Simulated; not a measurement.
## ZrO2: phonons with PBE

Crystal: ZrO2.

```
Zr O
1.0
     0.00000    2.54507    2.54507
     2.54507    0.00000    2.54507
     2.54507    2.54507    0.00000
Zr O
1 2
Cartesian
  0.0000 0.0000 0.0000
  3.8176 3.8176 3.8176
  1.2725 1.2725 1.2725
```

Measurements of this composition are mostly on another form, of space group No. 14.

- Program: an electronic-structure code
- Task: phonons
- Functional: PBE
- Potentials or basis: all-electron LAPW, scalar-relativistic
- Cutoff: 307 eV (chosen from the basis error)
- Basis error allowed: 0.002 eV/atom
- k mesh: 9 × 9 × 9
- Occupations: fermi-dirac, width 0.05 eV
- Spin: no spin polarisation

The band gap on the k mesh is 3.41 eV, indirect (least direct gap 3.89 eV). The highest phonon frequency at Γ, LO-TO splitting left out is 561 cm⁻¹.

Levels at points of the mesh, in eV from the valence-band top:
```csv
k point,band 19,band 20,band 21,band 22,band 23,band 24,band 25,band 26,band 27,band 28
"(0.00, 0.00, 0.00)",-5.18,-5.18,-0.48,-0.48,-0.48,3.41,3.41,6.63,9.42,9.42
```

Phonon frequencies in cm⁻¹ (negative: imaginary):
```
              q point                    frequencies
(0.000, 0.000, 0.000)  0 0 0 236 236 236 561 561 561
```

It took 70 s on 2 threads of AMD EPYC 7R43 64-Core Processor (Zen 3) (shared host), peak memory 0.5 GiB.

Caveat: an odd mesh through Γ misses points on the zone boundary, where band edges often lie. Expect the measured gap to be larger: semilocal functionals such as PBE lack the derivative discontinuity.
